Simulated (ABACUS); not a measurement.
## NiO2 under changes of volume

One of the cells (15.832 Å³/atom); the others are scaled copies at fixed shape and fractional positions:

```
Ni O
1.0
     1.40213    0.80952    6.97429
    -1.40213    0.80952    6.97429
     0.00000   -1.61904    6.97429
Ni O
1 2
Direct
  0.00000 0.00000 0.00000
  0.37879 0.37879 0.37879
  0.62121 0.62121 0.62121
```

The cell comes from a database or a generator and needn't be the stable form of this composition.

- Program: ABACUS 3.10.1
- Functional: PBE
- Potentials or basis: PseudoDojo NC SR 0.4.1 PBE standard
- Cutoff: 1361 eV
- Density cutoff: 5442 eV
- Basis: DZP LCAO (the cutoffs set its grid)
- k mesh: 11 × 11 × 11
- Occupations: fermi-dirac, width 0.05 eV
- Spin: collinear spin, ferromagnetic start
- Starting moments: [1.0, 0.0, 0.0] μB

```csv
volume (Å³/atom),energy over the lowest point (meV/atom),pressure (GPa),gap on the mesh (eV),largest force (eV/Å)
14.882,?,?,?,?
15.199,21.88,8.0,1.29,0.786
15.516,9.13,5.0,1.26,0.474
15.832,2.00,2.3,1.23,0.187
16.149,0.00,-0.2,1.19,0.077
16.466,2.51,-2.3,1.16,0.320
16.782,9.12,-4.3,1.14,0.545
```

**Question.** What does the run at 14.882 Å³/atom give?

**Answer.** Energy over the lowest point 40.97 meV/atom; pressure 11.4 GPa; gap on the mesh 1.33 eV; largest force 1.125 eV/Å.

Worked out: A Birch-Murnaghan fit of order 3 (a polynomial in V^(-2/3)) to the other rows has its minimum at 16.13 Å³/atom with B0 = V·E''(V) = 118 GPa and B' = 4.4 at fixed shape and positions, which overstates the stiffness. It gives 40.96 meV/atom at 14.882 Å³/atom, against the run's 40.97, and -dE/dV = 11.4 GPa, against 11.4. A straight line through the other rows of the gap, of slope -1.57 eV per unit of ln V, extrapolates to 1.32 eV, against the run's 1.33.

Energies are extrapolated to zero smearing.

Caveats: the atomic orbitals were generated for these runs and aren't a published set; an odd mesh through Γ misses points on the zone boundary, where band edges often lie; the basis of atomic orbitals isn't converged, which shifts pressures, moduli and gaps; forces of over 1 eV/Å show positions far from the minimum, so gaps and moduli don't describe the material at rest (some runs).

Time and hardware: 7 timed runs behind this (PBE equation of state; inputs of 3 atoms) took 61 to 66 s of wall time each (median 64 s), on 4 MPI ranks of Intel Xeon Platinum 8581C (Emerald Rapids). Launch command: `OMP_NUM_THREADS=1 mpirun -np 4 abacus > log`. The hosts were shared with other jobs, which can slow a run.
